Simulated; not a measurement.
Runs of the program on NbW. The structure is orthorhombic, space group Cmmm (No. 65). Conventional cell: a = 3.235 Å, b = 4.547 Å, c = 4.598 Å, α = 90.00°, β = 90.00°, γ = 90.00°. W (site symmetry mmm) is surrounded by 4 W at 2.79 Å and 4 Nb at 2.81 Å. Around Nb (site symmetry mmm) lie 4 Nb at 2.79 Å and 4 W at 2.81 Å. The cell comes from a database or a generator and needn't be the stable form of this composition.

| task | level | potentials or basis | k mesh | cutoff (eV) | basis error allowed | pressure (GPa) | V0 of scaled cells (Å³/atom) | B0 (GPa) |
| --- | --- | --- | --- | --- | --- | --- | --- | --- |
| band structure | PBEsol | all-electron LAPW, non-relativistic | 10 × 10 × 6 | 268 | 0.001 eV/atom | 0.6 | - | - |
| band structure | PBEsol | all-electron LAPW, inner shells corrected to Dirac's equation | 10 × 10 × 6 | 273 | 0.001 eV/atom | -6.7 | - | - |
| equation of state | PBEsol | all-electron LAPW, scalar-relativistic | 10 × 10 × 6 | - | 0.0005 eV/atom | - | 16.43 | 250 |
| band structure | PBEsol | all-electron LAPW, scalar-relativistic | 10 × 10 × 6 | 273 | 0.001 eV/atom | -6.7 | - | - |
| band structure | PBEsol | all-electron LAPW, scalar-relativistic | 8 × 8 × 4 | 273 | 0.001 eV/atom | -6.6 | - | - |
| band structure | LDA | all-electron LAPW, scalar-relativistic | 10 × 10 × 6 | 273 | 0.001 eV/atom | -11.4 | - | - |
| equation of state | PBEsol | all-electron LAPW, scalar-relativistic | 10 × 10 × 6 | - | 0.001 eV/atom | - | 16.43 | 250 |
| equation of state | LDA | all-electron LAPW, scalar-relativistic | 10 × 10 × 6 | - | 0.001 eV/atom | - | (b) | (a) |

Alike in all rows: no spin polarisation; cell as given; smearing fermi-dirac 0.05 eV.

Question: Estimate the missing entries.

Answer: (a) 262; (b) 16.12.

Caveats: the cell was scaled at fixed shape and fractional positions, which overstates the stiffness of a crystal with free parameters, most of all of layers and chains (some runs); relativity is left out, which matters for the heavier elements (some runs); the k mesh is thin for a metal, which can move the energy by tens of meV per atom (some runs).

Not every run made on this cell is shown here.

Wall time of the runs with 2 atoms in the input: LDA band structure, 1.7 min; PBEsol band structure (4 runs), 74 s to 2.1 min each; PBEsol equation of state (2 runs), 5.4 to 8.4 min each; LDA equation of state, 12 min. They ran on one thread of various AMD EPYC, Arm Neoverse and Intel Xeon processors. The times give a sense of scale, and aren't a controlled comparison. The hosts were shared, so the times are rough. The program was a development build.
